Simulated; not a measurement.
The system is LuAs.

```xyz
2
Lattice="0.0000 2.8382 2.8382 2.8382 0.0000 2.8382 2.8382 2.8382 0.0000" Properties=species:S:1:pos:R:3 pbc="T T T"
Lu    2.8382    2.8382    2.8382
As    0.0000    0.0000    0.0000
```

The cell is a database's computed one.

Base run:

* Program: an electronic-structure code
* Functional: PBEsol
* Potentials or basis: built-in PAW
* Cutoff: 420 eV (not typed: the program's choice for these potentials)
* k mesh: 6 × 6 × 6
* Occupations: fermi-dirac, width 0.05 eV
* Spin: spin-orbit coupling, no magnetisation

Its results: band gap on the k mesh none (metal or under the smearing width); pressure -3.1 GPa.

Q: The run is repeated on the same cell with these changes: functional from PBEsol to LDA. What comes out?

A: Band gap on the k mesh none (metal or under the smearing width); pressure -5.8 GPa.

LDA binds more tightly than PBEsol, so the same cell stands under less pressure.

Caveats: the PAW data sets come from PBE, with cores solved anew for the run's functional, which leaves a small shift of forces and pressure.

Wall-clock times with 2 atoms in the input: LDA band structure with spin-orbit coupling, 22 s; PBEsol band structure with spin-orbit coupling, 37 s. They ran on 2 threads of Arm Neoverse V1. Each time covers all that its run computed. The hosts were shared with other jobs. The program was a development build.
